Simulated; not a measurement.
Theory: DFT PBE, scalar-relativistic, plane waves, PAW. All cells share a 420 eV cutoff and Γ-centred k meshes spaced at most 0.3 Å⁻¹ (0.19 for metals, 2π included).

Temperature and zero-point effects are left out. Only the structures computed here compete, so a lower one can exist. The k mesh leaves about 4 meV/atom of noise in metals. No run is spin-polarised.

5 distinct structures were compared, and only named types are asked about.

**Question.** Which is lower for BeS, the wurtzite or the NaTl (B32) structure, and by how much?

**Answer.** The wurtzite structure, by 1935 meV/atom. It takes 14.5 Å³/atom against 13.0.

**Question.** Which is lower for BeS, the wurtzite or the caesium chloride structure, and by how much?

**Answer.** The wurtzite structure, by 1513 meV/atom. It takes 14.5 Å³/atom against 12.5.

**Question.** Which is lower for BeS, the zinc blende or the caesium chloride structure, and by how much?

**Answer.** The zinc blende structure, by 1519 meV/atom. It takes 14.5 Å³/atom against 12.5.

Timing: 10 of the runs behind this (PBE cell relaxation; inputs of 2 to 32 atoms) needed 1.3 s to 1.8 min of wall time each (median 13 s), on 1 to 4 threads of various Arm Neoverse processors (where recorded). Some hosts were shared, and the program was a development build.
